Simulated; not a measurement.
A 4-atom cell of TlF started from a crystallographic database, relaxed with r2SCAN+rVV10, was run under altered settings. All numbers are computed, without spin polarisation but where a row says otherwise.

```
CELL_PARAMETERS angstrom
3.64195 0.00000 0.00000
0.00000 3.64195 0.00000
0.00000 0.00000 6.12441
ATOMIC_POSITIONS crystal
Tl 0.50000 0.00000 0.26082
Tl 0.00000 0.50000 0.73918
F 0.50000 0.00000 0.86563
F 0.00000 0.50000 0.13437
```

The base run's other keys:
```yaml
kpoints:
  mp_grid: { grid: [6, 6, 4] }
hamiltonian:
  xc: r2scan
scf:
  occupations: { method: fixed }
  n_extra_bands: 5
```

It takes 8 iterations with 2063 plane waves at 500 eV and 30 k points, and leaves a mean stress of +1.31 GPa. The gap over this mesh is 3.458 eV. It ran on 4 threads of Arm Neoverse V2, on a shared host.

Outcomes, with energy and stress as changes against the base:

| setting | outcome | ΔF (meV/atom) | Δ mean stress (GPa) | gap on the mesh (eV) | iterations | wall time |
| --- | --- | --- | --- | --- | --- | --- |
| basis.ecutwfc: 600 | converged | -2.3 | -0.01 | 3.458 | 8 | 2.9 s |
| scf.mixing.beta: 0.05 | converged | 0.0 | 0.00 | 3.458 | 9 | 2.6 s |
| kpoints.mp_grid.grid: [2, 2, 2] | converged | +40 | +0.57 | 3.649 | 7 | 1 s |
| kpoints.mp_grid.grid: [8, 8, 1] | converged | -101 | -0.98 | 4.207 | 7 | 1.6 s |
| scf.mixing.ndim: 30 | converged | 0.0 | 0.00 | 3.458 | 8 | 2.5 s |
| scf.occupations: methfessel_paxton 0.05 | converged | 0.0 | 0.00 | 3.458 | 8 | 2.5 s |
| scf.occupations: gaussian 0.001 | converged | 0.0 | 0.00 | 3.458 | 8 | 2.5 s |
| hamiltonian.pseudopotentials: nc (cutoff then 1250 eV) | converged | – | -0.06 | 3.473 | 10 | 15 s |
| scf.occupations: methfessel_paxton 0.001 | converged | 0.0 | 0.00 | 3.458 | 8 | 2.5 s |
| scf.convergence.dr2_threshold: 0.0001 | converged, warned | 0.0 | 0.0 | 3.458 | 6 | 2.4 s |
| basis.xc_grid: 3 | converged | 0.0 | 0.00 | 3.458 | 8 | 2.3 s |
| kpoints.mp_grid.shift: [0, 0, 0.5] | converged | 0.0 | 0.00 | 3.599 | 8 | 1.9 s |
| kpoints.mp_grid.shift: [0.5, 0.5, 0.5] | converged | +0.3 | +0.02 | 3.416 | 8 | 1.4 s |
| scf.max_iter: 3 | not converged | – | – | – | 3 | 1.9 s |

A dash marks a value that wasn't obtained or can't be compared. Stress is positive in compression. The base took 2.5 s.

- kpoints.mp_grid.grid: [2, 2, 2]. The free energy moves by +40 meV an atom, the mean stress by +0.57 GPa (single components by up to 1.4) and the gap on the mesh by +0.190 eV (to 3.649). The gap changes mostly because other points are sampled; a mesh that misses a band edge overestimates it. The mesh is too coarse.
- kpoints.mp_grid.grid: [8, 8, 1]. The free energy moves by -101 meV an atom, the mean stress by -0.98 GPa (single components by up to 6.7) and the gap on the mesh by +0.748 eV (to 4.207). The gap changes mostly because other points are sampled; a mesh that misses a band edge overestimates it. The mesh is too coarse.
- scf.convergence.dr2_threshold: 0.0001. It converges in 6 iterations against the base's 8. Even so loose a threshold leaves the results unchanged here, which can't be counted on. Warned: force scf threshold loose, stress scf threshold loose.
- kpoints.mp_grid.shift: [0, 0, 0.5]. The free energy moves by 0.0 meV an atom, the mean stress by 0.00 GPa and the gap on the mesh by +0.140 eV (to 3.599). The gap changes mostly because other points are sampled; a mesh that misses a band edge overestimates it.
- kpoints.mp_grid.shift: [0.5, 0.5, 0.5]. The free energy moves by +0.3 meV an atom, the mean stress by +0.02 GPa and the gap on the mesh by -0.042 eV (to 3.416).
- scf.max_iter: 3. The run did not converge. It stopped after 3 iterations; the base needs 8. Nothing that it printed is a property of the solid. Error: did not converge after 3 iterations: dr2 = 2.88e-3 (threshold 1.00e-7), under the density mixer `msr1`, which `scf.mixing.algorithm: auto` chose by the deck's other keys (type `scf.mixing.algorithm: msr1` to keep it) […]

Within 1 meV an atom, 0.1 GPa and 0.005 eV of the base stay: scf.mixing.beta: 0.05; scf.mixing.ndim: 30; scf.occupations: methfessel_paxton 0.05; scf.occupations: gaussian 0.001; scf.occupations: methfessel_paxton 0.001; scf.convergence.dr2_threshold: 0.0001; basis.xc_grid: 3.

Spin-orbit coupling is left out; in compounds of Pb, Bi, Tl or Hg it can lower a gap by up to about 1 eV, split its edges or invert the bands.
